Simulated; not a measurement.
**Energy landscape near a ZrH3 structure**

Method: DFT PBEsol, scalar-relativistic, plane waves, PAW.

Cutoff 420 eV; k points 12×12×12 on the computed 4-atom cell (Γ-centred); Gaussian smearing, width 0.10 eV; no spin polarisation.

Reference cell:

```xyz
4
Lattice="3.1260 0.0000 0.0000 0.0000 3.1260 0.0000 0.0000 0.0000 3.1260" Properties=species:S:1:pos:R:3 pbc="T T T"
Zr    0.0000    0.0000    0.0000
H     0.0000    1.5630    1.5630
H     1.5630    0.0000    1.5630
H     1.5630    1.5630    0.0000
```

Each variant moves atoms of this cell by the vectors given, if any (Å), and then applies a symmetric strain (tensor components, Cartesian axes). The reference cell isn't relaxed at this level. Energies are per atom at zero smearing, counted from the lowest variant. Pressure is positive in compression.

1. no strain; moves: Zr1 (-0.036, 0.136, 0.053)
2. strain (xx yy zz yz xz xy, %) 6.98 6.98 -2.02 0.00 0.00 0.00
3. strain (xx yy zz yz xz xy, %) 2.39 2.39 2.39 -2.00 2.00 -2.00

| result | ΔE (meV/atom) | P (GPa) | largest force (eV/Å) |
| --- | --- | --- | --- |
| A | 0.0 | -3.37 | 0.83 |
| B | 73.2 | -15.00 | 0.00 |
| C | 19.8 | -11.86 | 0.00 |

Problem. Which variant gave which result?

Solution. A is 1, B is 2, C is 3. The pressure falls as the cell grows: from the smallest volume to the largest the variants are 1, 3, 2.

Cost: 3 timed runs behind this (PBEsol single point; inputs of 4 atoms) took 13 to 93 s of wall time each, on one thread (processor not recorded). Launch command: `dft run input.yaml --threads 1 --pin off --max-ram 1331MiB --backend cpu --events-out ev --progress --plain --runs-dir out`. The program was a development build.
